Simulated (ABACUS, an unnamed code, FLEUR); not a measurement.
# PBEsol bulk modulus of 10 crystals in 3 set-ups

The same calculation (PBEsol, Γ-centred k mesh with a spacing near 0.25 Å⁻¹, Fermi-Dirac smearing of 0.05 eV, no spin-orbit coupling) was run on each cell with:

- A: unnamed-code LAPW, all-electron LAPW, scalar-relativistic
- B: FLEUR, all-electron
- C: ABACUS, PseudoDojo NC SR 0.4.1 PBEsol standard, cutoffs 789 to 1510 eV

Moduli come from Birch-Murnaghan fits over scaled cells with fixed shape and fractions, which off cubic symmetry can lie above the relaxed values. Spin polarisation and spin-orbit coupling are off unless named. Started with parallel moments: Co.

| crystal | A (GPa) | B (GPa) | C (GPa) |
| --- | --- | --- | --- |
| PbTe (Fm-3m) | 44.78 | 44.79 | ? |
| MoTe2 (P6_3/mmc, 6 atoms) | 104.61 | 104.78 | 104.35 |
| LaSb (Fm-3m) | 57.58 | 57.56 | ? |
| AuAl2 (Fm-3m) | 114.03 | 113.98 | 114.74 |
| Cl (Cmce, 4 atoms) | 29.09 | 29.09 | 29.18 |
| Co (P6_3/mmc, 4 atoms) | 230.79 | 231.87 | 231.02 |
| TiClO (Pmmn, 6 atoms) | 113.61 | 113.31 | 113.86 |
| SnO2 (P4_2/mnm, 6 atoms) | 199.59 | 199.15 | 198.01 |
| Se (P3_121, 3 atoms) | 56.26 | 56.33 | 56.14 |
| CsPbCl3 (Pm-3m) | 24.90 | 24.89 | ? |

Task: Estimate what C gave in the places left open.

Result: In the rows shown C lies -0.13 % from the mean of the all-electron results in the median. The runs gave PbTe 44.91 GPa (+0.28 %); LaSb 57.64 GPa (+0.12 %); CsPbCl3 24.93 GPa (+0.14 %). The figures use the values as printed, and the reference carries errors of its own.

Wall-clock times with 2 to 6 atoms in the input, where recorded: PBEsol equation of state in the unnamed code (10 runs), 27 s to 5.4 min each on 1 to 4 threads. They ran on various AMD EPYC, Arm Neoverse and Intel Xeon processors. Each time covers all that its run computed. The hosts were shared, so the times are rough. The unnamed code was a development build.
